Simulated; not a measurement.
## Relaxing niobium (bcc)

Computed with an electronic-structure code, DFT, BLYP, plane waves (420 eV) with PAW, scalar-relativistic. (PAW data from PBE, frozen cores regenerated.)

k-point mesh 13×13×13, Fermi-Dirac smearing 0.1 eV, no spin polarisation. Cell and atoms relax.

Starting structure:

```yaml
crystal:
  lattice:
    - [-1.6502, 1.6502, 1.6502]
    - [1.6502, -1.6502, 1.6502]
    - [1.6502, 1.6502, -1.6502]
  atoms:
    - { symbol: Nb, position: [0.0, 0.0, 0.0] }
hamiltonian:
  xc: blyp
  pseudopotentials:
    kind: paw
    paw:
      Nb: "pseudopotentials/Nb.paw"
basis:
  ecutwfc: 420
  fft_grid_basis: typed
kpoints:
  mp_grid: { grid: [13, 13, 13], shift: [0, 0, 0] }
magnetization:
  spin_polarized: false
scf:
  occupations: { method: fermi_dirac, width: 0.1 }
relax:
  max_steps: 60
  f_tol: 0.01
  cell: {}
```

Question: The pressure at the start is 7.8 GPa. By how much does the volume change?

Answer: From 17.98 to 18.82 Å³ per atom, 4.7 %. The final cell has a = 3.352 Å.

Question: How much energy does the relaxation gain?

Answer: 19.8 meV per atom.

Time and hardware: the BLYP relaxation behind this took 7 s of wall time on one thread (processor not recorded). The program was a development build.
